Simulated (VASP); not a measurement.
Crystal: SrTl.

```
Tl Sr
1.0
     4.03200    0.00000    0.00000
     0.00000    4.03200    0.00000
     0.00000    0.00000    4.03200
Tl Sr
1 1
Direct
  0.50000 0.50000 0.50000
  0.00000 0.00000 0.00000
```

| Quantity | Value |
| --- | --- |
| Program | VASP 6.6.1 |
| Task | single point |
| Functional | PBE |
| Potentials or basis | VASP PAW PBE potentials, release 64 (Tl_d, Sr_sv) |
| Cutoff | 520 eV |
| k mesh | 7 × 7 × 7 |
| Occupations | fermi-dirac, width 0.05 eV |
| Spin | no spin polarisation |

On this cell: pressure 1.5 GPa; largest force zero by symmetry; band gap on the k mesh none (metal or under the smearing width).

The same run follows on a disturbed copy (atoms moved at random, drawn with an rms of 0.05 Å):

```xyz
2
Lattice="4.0320 0.0000 0.0000 0.0000 4.0320 0.0000 0.0000 0.0000 4.0320" Properties=species:S:1:pos:R:3 pbc="T T T"
Tl    2.0583    2.0152    2.0373
Sr    0.0172   -0.0164   -0.0470
```

Question: What does the disturbed cell give?

Answer: The energy (extrapolated to zero smearing) moves by +2.8 meV/atom; pressure 1.5 GPa; largest force 0.150 eV/Å; band gap on the k mesh none (metal or under the smearing width).

Forces on the atoms (eV/Å):
```
Tl  -0.051 -0.032 -0.138
Sr   0.051  0.032  0.138
```

Run times: of two timed runs behind this (PBE single point; inputs of 2 atoms), the shorter took 15 s of wall time and the longer 2.1 min, on one MPI rank of Intel Xeon Platinum 8488C (Sapphire Rapids). Launch command: `mpirun -np 1 vasp_std > vasp.out`. The hosts were shared, so the times are rough.
